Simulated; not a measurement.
## Calculated with an electronic-structure code: NbRh, vacancy hop by nudged elastic band

The command:

```bash
dft run input.yaml --threads 4 --pin off --max-ram 8192MiB --backend cpu --events-out ev --progress --plain --runs-dir out
```

The input file (plane waves):

```yaml
crystal:
  lattice:
    - [9.025936, 0.0, 0.0]
    - [0.0, 5.629702, 0.0]
    - [0.0, 0.0, 4.811164]
  atoms:
    - { symbol: Nb, position: [0.37326339, 0.00421994, 0.81497534] }
    - { symbol: Rh, position: [0.12800933, 0.255395, 0.66170621] }
    - { symbol: Rh, position: [0.37286067, 0.2563815, 0.32785544] }
    - { symbol: Nb, position: [0.12992544, 0.4973853, 0.17709709] }
    - { symbol: Nb, position: [0.3792817, 0.49730923, 0.82043837] }
    - { symbol: Rh, position: [0.12169477, 0.74487365, 0.66845371] }
    - { symbol: Rh, position: [0.36795628, 0.7542917, 0.32715056] }
    - { symbol: Nb, position: [0.62390822, -0.00725618, 0.17670391] }
    - { symbol: Nb, position: [0.87404422, -0.00305069, 0.81967858] }
    - { symbol: Rh, position: [0.62394073, 0.25331782, 0.67200344] }
    - { symbol: Rh, position: [0.87332551, 0.24930433, 0.33512631] }
    - { symbol: Nb, position: [0.62229469, 0.4950419, 0.17808369] }
    - { symbol: Nb, position: [0.87443903, 0.50209043, 0.81282864] }
    - { symbol: Rh, position: [0.62086665, 0.75293008, 0.6748535] }
    - { symbol: Rh, position: [0.87721592, 0.75593098, 0.33048445] }
kpoints:
  mp_grid: { grid: [2, 3, 3] }
magnetization:
  spin_polarized: false
scf:
  occupations: { method: gaussian, width: 0.1 }
hamiltonian:
  pseudopotentials: { kind: paw }
  xc: pbe
basis:
  ecutwfc: 420
neb:
  images: 3
  relax_end_points: true
  climbing: true
  f_tol: 0.05
  max_iterations: 40
  order_check: false
  final_atoms:
    - { symbol: Nb, position: [0.12585966, -0.00155224, 1.18582681] }
    - { symbol: Rh, position: [0.12800933, 0.255395, 0.66170621] }
    - { symbol: Rh, position: [0.37286067, 0.2563815, 0.32785544] }
    - { symbol: Nb, position: [0.12992544, 0.4973853, 0.17709709] }
    - { symbol: Nb, position: [0.3792817, 0.49730923, 0.82043837] }
    - { symbol: Rh, position: [0.12169477, 0.74487365, 0.66845371] }
    - { symbol: Rh, position: [0.36795628, 0.7542917, 0.32715056] }
    - { symbol: Nb, position: [0.62390822, -0.00725618, 0.17670391] }
    - { symbol: Nb, position: [0.87404422, -0.00305069, 0.81967858] }
    - { symbol: Rh, position: [0.62394073, 0.25331782, 0.67200344] }
    - { symbol: Rh, position: [0.87332551, 0.24930433, 0.33512631] }
    - { symbol: Nb, position: [0.62229469, 0.4950419, 0.17808369] }
    - { symbol: Nb, position: [0.87443903, 0.50209043, 0.81282864] }
    - { symbol: Rh, position: [0.62086665, 0.75293008, 0.6748535] }
    - { symbol: Rh, position: [0.87721592, 0.75593098, 0.33048445] }
```

Origin of the cell: a database entry, scaled a little.

The cell is 2×2×1 cells of NbRh with one Nb taken out; atom 1 (Nb) hops into the empty site, 2.86 Å away before the end points are relaxed. All atoms were shaken by about 0.02 Å first.

Output (shortened):

```
SCF iter   1: F=—  HF=-83092.821201 eV  Δρ=1.27e-2  dr2=1.29e0
SCF iter   2: F=—  HF=-83092.760787 eV  Δρ=6.14e-3  dr2=4.04e-1
SCF iter   3: F=—  HF=-83092.737182 eV  Δρ=1.19e-3  dr2=1.54e-2
[… 3 lines left out …]
SCF iter   7: F=—  HF=-83092.735753 eV  Δρ=2.57e-5  dr2=2.80e-6  defer=4
SCF iter   8: F=—  HF=-83092.735754 eV  Δρ=1.10e-5  dr2=1.97e-7  defer=4
SCF iter   9: F=-83092.735754 eV  HF=-83092.735754 eV  Δρ=3.19e-6  dr2=2.60e-8
NEB iter   1: max|band force component| = 1.615e0 eV/Å  barrier→ = 1.5547 eV  barrier← = 1.5547 eV  Δτ_max = 0.1775 Å  (54 SCF iters)
NEB iter   2: max|band force component| = 5.985e-1 eV/Å  barrier→ = 0.7082 eV  barrier← = 0.7082 eV  Δτ_max = 0.0795 Å  (27 SCF iters)
NEB iter   3: max|band force component| = 2.456e-1 eV/Å  barrier→ = 0.5836 eV  barrier← = 0.5836 eV  CI = image 2  Δτ_max = 0.1964 Å  (24 SCF iters)
NEB iter   4: max|band force component| = 4.703e-1 eV/Å  barrier→ = 0.5593 eV  barrier← = 0.5594 eV  CI = image 2  Δτ_max = 0.1002 Å  (27 SCF iters)
NEB iter   5: max|band force component| = 2.773e-1 eV/Å  barrier→ = 0.4934 eV  barrier← = 0.4935 eV  CI = image 2  Δτ_max = 0.0411 Å  (24 SCF iters)
NEB iter   6: max|band force component| = 8.864e-2 eV/Å  barrier→ = 0.4834 eV  barrier← = 0.4834 eV  CI = image 2  Δτ_max = 0.0329 Å  (23 SCF iters)
NEB iter   7: max|band force component| = 3.400e-2 eV/Å  barrier→ = 0.4820 eV  barrier← = 0.4820 eV  CI = image 2  Δτ_max = 0.0000 Å  (21 SCF iters)
--- NEB band (5 images, 7 band iterations, 200 SCF iterations, 95 more in tests of the images' electronic states and relaxations of end points) ---
  forward barrier  = 0.481972 eV
  backward barrier = 0.481973 eV
  lagrangian_above_aufbau_ev (what the smearing adds, to first order; not taken off the barriers): saddle image -0.036893 eV, end points -0.058961 and -0.060101 eV
  climbing image's point = of an order that was not read
  energies are F+E_penalty+E_count in eV, relative to image 0
  image     s (Å)  Δ vs image 0  max|band force component| (eV/Å)
      0    0.0000      0.000000                                 —
      1    0.7765      0.096496                          3.400e-2
  *   2    1.5529      0.481972                          1.985e-2
      3    2.3260      0.103593                          2.873e-2
      4    3.0992     -0.000001                                 —
```

The converged band:

| image | path over all atoms (Å) | ΔF (eV) | Nb x | y | z (Å) |
| --- | --- | --- | --- | --- | --- |
| 0 | 0.00 | 0.000 | 3.29 | 0.00 | 4.02 |
| 1 | 0.78 | 0.096 | 2.81 | 0.00 | 4.31 |
| 2 | 1.55 | 0.482 | 2.25 | 0.00 | 4.80 |
| 3 | 2.33 | 0.104 | 1.70 | 0.00 | 5.30 |
| 4 | 3.10 | 0.000 | 1.22 | 0.00 | 5.59 |

Relaxed start, forces in eV/Å:

```xyz
15
Lattice="9.026 0.000 0.000 0.000 5.630 0.000 0.000 0.000 4.811" Properties=species:S:1:pos:R:3:forces:R:3 pbc="T T T" image=0
Nb    3.291    0.004    4.022   -0.001   -0.001    0.001
Rh    1.121    1.380    3.225   -0.002   -0.004   -0.002
Rh    3.322    1.390    1.467    0.001   -0.003    0.000
Nb    1.121    2.818    0.959    0.000    0.000   -0.008
Nb    3.353    2.818    3.793    0.002    0.000    0.000
Rh    1.121    4.257    3.223   -0.002    0.004    0.004
Rh    3.322    4.246    1.467    0.002    0.004    0.000
Nb    5.634    0.002    1.009   -0.001    0.001    0.003
Nb    7.978    0.004    4.023    0.003   -0.001    0.000
Rh    5.635    1.381    3.339    0.001    0.002    0.000
Rh    7.945    1.390    1.467   -0.002   -0.003   -0.001
Nb    5.633    2.817    0.920    0.005    0.000    0.006
Nb    7.916    2.818    3.794   -0.003    0.000    0.000
Rh    5.635    4.255    3.339    0.000   -0.003   -0.001
Rh    7.945    4.246    1.467   -0.003    0.003   -0.001
```

Highest image (2), forces in eV/Å:

```xyz
15
Lattice="9.026 0.000 0.000 0.000 5.630 0.000 0.000 0.000 4.811" Properties=species:S:1:pos:R:3:forces:R:3 pbc="T T T" image=2
Nb    2.252    0.002    4.804    0.002    0.000   -0.004
Rh    1.088    1.442    3.104   -0.002   -0.008   -0.009
Rh    3.411    1.441    1.696    0.001   -0.006    0.009
Nb    0.974    2.817    0.789    0.007    0.000    0.018
Nb    3.526    2.817    4.011   -0.003    0.000   -0.018
Rh    1.088    4.192    3.104   -0.002    0.008   -0.010
Rh    3.411    4.192    1.696    0.001    0.006    0.009
Nb    5.393    0.002    0.732    0.020    0.000    0.007
Nb    8.134    0.002    4.068   -0.019    0.000   -0.002
Rh    5.644    1.346    3.322   -0.011    0.005    0.002
Rh    7.882    1.346    1.478    0.009    0.006   -0.004
Nb    5.727    2.817    1.005   -0.016    0.000   -0.010
Nb    7.798    2.817    3.795    0.015    0.000    0.013
Rh    5.644    4.287    3.322   -0.011   -0.005    0.002
Rh    7.882    4.287    1.478    0.009   -0.006   -0.004
```

Relaxed end, forces in eV/Å:

```xyz
15
Lattice="9.026 0.000 0.000 0.000 5.630 0.000 0.000 0.000 4.811" Properties=species:S:1:pos:R:3:forces:R:3 pbc="T T T" image=4
Nb    1.216    0.000    5.590   -0.001    0.000    0.000
Rh    1.180    1.387    3.334   -0.001    0.002   -0.002
Rh    3.379    1.379    1.577    0.001   -0.001    0.002
Nb    1.140    2.815    1.006    0.003    0.001    0.005
Nb    3.381    2.816    3.848   -0.001    0.000   -0.002
Rh    1.180    4.245    3.334    0.000   -0.003   -0.002
Rh    3.379    4.252    1.577    0.001    0.001    0.000
Nb    5.540    0.000    0.774    0.001    0.000   -0.001
Nb    7.894    0.002    3.794    0.000    0.000   -0.004
Rh    5.581    1.387    3.332    0.002    0.002   -0.001
Rh    7.890    1.376    1.460    0.000    0.004    0.001
Nb    5.615    2.815    1.005   -0.004    0.001    0.005
Nb    7.892    2.816    3.876    0.000   -0.001   -0.001
Rh    5.581    4.245    3.331    0.001   -0.004   -0.001
Rh    7.890    4.255    1.460    0.000   -0.003    0.000
```

Barrier of this path: 0.48 eV forwards, 0.48 eV backwards, after 7 band iterations.

Caveats: no moments, though an odd count or open d shells may carry them; the k mesh is coarse if the cell is a metal; a small cell with a neutral vacancy and no spin, whose shape can make like sites unlike; the cell is held at a rescaled volume, and strain moves barriers; the hop was drawn among near neighbours and need not be the easiest path; few images and a loose tolerance, and neither the top nor the ends were tested for their order.

It ran for 6.6 min on 4 threads of Arm Neoverse V2 (shared host), peak memory 1.8 GiB, from the program's own first density.
